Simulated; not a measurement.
# TiS2 under changes of volume

One of the cells (19.139 Å³/atom); the others are scaled copies at fixed shape and fractional positions:

```
CELL_PARAMETERS angstrom
3.41200 0.00000 0.00000
-1.70600 2.95488 0.00000
0.00000 0.00000 5.69500
ATOMIC_POSITIONS crystal
Ti 0.00000 0.00000 0.00000
S 0.66667 0.33333 0.75000
S 0.33333 0.66667 0.25000
```

* Program: an electronic-structure code
* Functional: PBEsol
* Potentials or basis: built-in PAW
* Cutoff: 420 eV (not typed: the program's choice for these potentials)
* k mesh: 9 × 9 × 5
* Occupations: fermi-dirac, width 0.05 eV
* Spin: no spin polarisation

```tsv
volume (Å³/atom)	energy over the lowest point (meV/atom)	pressure (GPa)	largest force (eV/Å)
17.991	3.71	2.7	0.456
18.374	0.00	0.4	0.195
18.756	1.56	-1.7	0.048
19.139	7.86	-3.6	0.273
19.522	18.45	-5.3	0.482
19.905	?	?	?
20.287	50.80	-8.2	0.856
```

Task: What does the run at 19.905 Å³/atom give?

Result: Energy over the lowest point 32.89 meV/atom; pressure -6.8 GPa; largest force 0.676 eV/Å.

Worked out: A Birch-Murnaghan fit of order 3 (a polynomial in V^(-2/3)) to the other rows has its minimum at 18.45 Å³/atom with B0 = V·E''(V) = 104 GPa and B' = 4.0 at fixed shape and positions, which overstates the stiffness. It gives 32.91 meV/atom at 19.905 Å³/atom, against the run's 32.89, and -dE/dV = -6.8 GPa, against -6.8.

Energies are extrapolated to zero smearing.

Caveats: the PAW data sets come from PBE, with cores solved anew for the run's functional, which leaves a small shift of forces and pressure; this functional lacks dispersion, which binds the layers, so the pressure and a relaxed spacing across them are unreliable (some runs).

Time and hardware: 7 timed runs behind this (PBEsol single point; inputs of 3 atoms) took 2.3 to 3.5 s of wall time each (median 3.1 s), on one thread of Intel Xeon at 2.3 GHz. Launch command: `dft run input.yaml --threads 1 --pin off --max-ram 3584MiB --backend cpu --events-out ev --progress --plain --runs-dir out`. The hosts were shared, and the program was a development build.
